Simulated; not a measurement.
Na2CaMgP2O8: do the settings matter for the field gradients?

Cell: an entry of the Crystallography Open Database (COD), atoms as given.

Space group P2_1/c (No. 14); a = 9.1200, b = 5.1980, c = 13.3700 Å, β = 90.78°.

```
site  Wyckoff  site symmetry       x       y       z
 Na1       4e              1  0.5812  0.2786  0.3986
 Na5       4e              1  0.0835  0.7774  0.4101
  Ca       4e              1  0.2373  0.3149  0.2494
  Mg       4e              1  0.2526  0.2542  0.5018
 P17       4e              1  0.4137  0.7727  0.3695
 P21       4e              1  0.9185  0.2707  0.3654
 O25       4e              1  0.4024  0.6723  0.2633
 O29       4e              1  0.9236  0.1951  0.2558
 O33       4e              1  0.3348  0.0341  0.3811
 O37       4e              1  0.8319  0.5215  0.3812
 O41       4e              1  0.0758  0.3052  0.4068
 O45       4e              1  0.5752  0.8028  0.4014
 O49       4e              1  0.3410  0.5746  0.4386
 O53       4e              1  0.8455  0.0505  0.4242
```

One atom of each set is listed.

Reference run. Method: Kohn–Sham DFT, PBE, plane waves and PAW, scalar-relativistic, 420 eV cutoff, Γ-centred 3×5×2 k-points, Fermi–Dirac smearing 0.02 eV.

Question: The input is changed as follows: `scf.lower_state_search`: not typed → standard; `hamiltonian.xc`: pbe → rpbe; `scf.occupations.method`: fermi_dirac → cold; `scf.occupations.width`: 0.02 → 0.15. What happens to V_zz (10²¹ V/m²) and η?

Answer: 

| site | V_zz reference | η reference | V_zz changed | η changed |
| --- | --- | --- | --- | --- |
| Na1 | -1.44 | 0.21 | -1.48 | 0.20 |
| Na5 | -1.00 | 0.31 | -1.04 | 0.32 |
| Ca | -1.40 | 0.92 | -1.37 | 0.96 |
| Mg | -0.46 | 0.90 | -0.48 | 0.92 |
| P17 | -1.59 | 0.41 | -1.60 | 0.40 |
| P21 | -1.62 | 0.57 | -1.63 | 0.56 |
| O29 | 7.63 | 0.21 | 7.71 | 0.21 |
| O33 | 8.26 | 0.15 | 8.36 | 0.15 |
| O37 | 8.35 | 0.14 | 8.44 | 0.14 |
| O45 | 8.29 | 0.13 | 8.39 | 0.13 |
| O49 | 8.38 | 0.04 | 8.48 | 0.04 |
| O53 | 8.35 | 0.13 | 8.45 | 0.13 |

The largest change of V_zz is on O53, from 8.35 to 8.45. In per cent, |V_zz| changes by +3 on Na, -2 on Ca, +1 on P, +1 on O (all sites that start above 0.5). The table leaves out 2 of the 14 sites, with |V_zz| up to 8.31; their tensors move by 0.10 at most along any direction. The statements above cover all sites. The gap of 5.3 eV is far wider than the smearing, so the levels stay full or empty whatever the smearing's form; with a small gap this would fail. Its pressure is 10 GPa, against 6 GPa in the reference run. SCF iterations: 7 and 8.

On the reference run: The calculated pressure of 6 GPa (PBE) comes partly from the unrelaxed atoms: it is 3.2 GPa once they are relaxed in the same cell. The largest force is 1.0 eV/Å, so the atoms aren't at the calculated equilibrium and relaxing them would move these values.

Cost: 3 timed runs behind this (inputs of 56 atoms) took 48 s to 4.5 min of wall time each, on 4 threads of AMD EPYC 7R43 (Zen 3). Launch command: `dft run input.yaml --threads 4 --pin off --max-ram 8192MiB --backend cpu --events-out ev --progress --plain --runs-dir out`. The hosts were shared, and the program was a development build.
